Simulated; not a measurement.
Crystal: CaZn3.

```
Zn Ca
1.0
     4.33484    0.00000    0.00000
     0.00000    4.33484    0.00000
     0.00000    0.00000    4.33484
Zn Ca
3 1
Direct
  0.00000 0.50000 0.50000
  0.50000 0.00000 0.50000
  0.50000 0.50000 0.00000
  0.00000 0.00000 0.00000
```

The cell comes from a database or a generator and needn't be the stable form of this composition.

```yaml
Program: an electronic-structure code
Task: single point
Functional: PBE
Potentials_or_basis: built-in PAW
Cutoff: "420 eV (not typed: the program's choice for these potentials)"
k_mesh: 6 × 6 × 6
Occupations: fermi-dirac, width 0.05 eV
Spin: no spin polarisation
```

On this cell: pressure 0.0 GPa; largest force zero by symmetry; band gap on the k mesh none (metal or under the smearing width).

The same run follows on a disturbed copy (atoms moved at random, drawn with an rms of 0.05 Å):

```xyz
4
Lattice="4.3348 0.0000 0.0000 0.0000 4.3348 0.0000 0.0000 0.0000 4.3348" Properties=species:S:1:pos:R:3 pbc="T T T"
Zn   -0.0745    2.1621    2.1539
Zn    2.2322    0.0059    2.1625
Zn    2.1087    2.1747   -0.0524
Ca   -0.0020   -0.0085    0.0034
```

Problem. What does the disturbed cell give?

Solution. The energy (extrapolated to zero smearing) moves by +2.7 meV/atom; pressure 0.1 GPa; largest force 0.172 eV/Å; band gap on the k mesh none (metal or under the smearing width).

Forces on the atoms (eV/Å):
```
Zn   0.027 -0.008  0.036
Zn  -0.171 -0.002  0.016
Zn   0.120 -0.039  0.014
Ca   0.024  0.049 -0.066
```

Of two timed runs behind this (PBE single point; inputs of 4 atoms), the shorter took 2.8 s of wall time and the longer 16 s, on 2 threads of Intel Xeon at 2.5 GHz (Skylake/Cascade Lake). Launch command: `dft run input.yaml --threads 2 --pin off --max-ram 5120MiB --backend cpu --events-out ev --progress --plain --runs-dir out`. The hosts were shared, so the times are rough. The program was a development build.
